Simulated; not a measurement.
# LiPt: a sweep of one setting

```xyz
2
Lattice="2.7280 0.0000 0.0000 -1.3640 2.3625 0.0000 0.0000 0.0000 4.2260" Properties=species:S:1:pos:R:3 pbc="T T T"
Li    0.0000    0.0000    2.1130
Pt    1.3640    0.7875    0.0000
```

Atom numbers follow the list: Li1, Pt2.

The cell is COD entry 1523302, as deposited and not checked against the literature; nothing was relaxed.

Spin polarisation is left out, and whether a magnetic state lies lower isn't shown here.

No spin–orbit coupling, which matters for the heavy atoms here.

These are results of DFT, PBE, all-electron LAPW, scalar-relativistic, not measurements.

Settings: a Γ-centred 17×17×10 k mesh, Fermi–Dirac smearing of 0.03 eV, basis error target 0.5 meV/atom, no spin polarisation. One setting is then changed at a time.

```
basis error target (meV/atom)  free energy less the base's (meV/atom)  P (GPa)  cutoff chosen (eV)
                   0.5 (base)                                     0.0     3.39                 302
                            3                                     0.3     3.40                 249
                           10                                       ?     3.40                 216
                           30                                       ?     3.43                 188
                          0.1                                     0.0     3.39                 353
```

Question: Give the missing entry: row "30", column "free energy less the base's (meV/atom)".

Answer: 2.9.

Question: Give the missing entry: row "10", column "free energy less the base's (meV/atom)".

Answer: 1.0.

Timing: 5 timed runs behind this (inputs of 2 atoms) needed 38 s to 2.6 min of wall time each (median 67 s), on one thread of Arm Neoverse N1 (where recorded). Launch command: `dft run input.yaml --threads 1 --pin off --max-ram 2048MiB --backend cpu --events-out ev --progress --plain --runs-dir out`. Some hosts were shared, so the times are rough. The program was a development build.
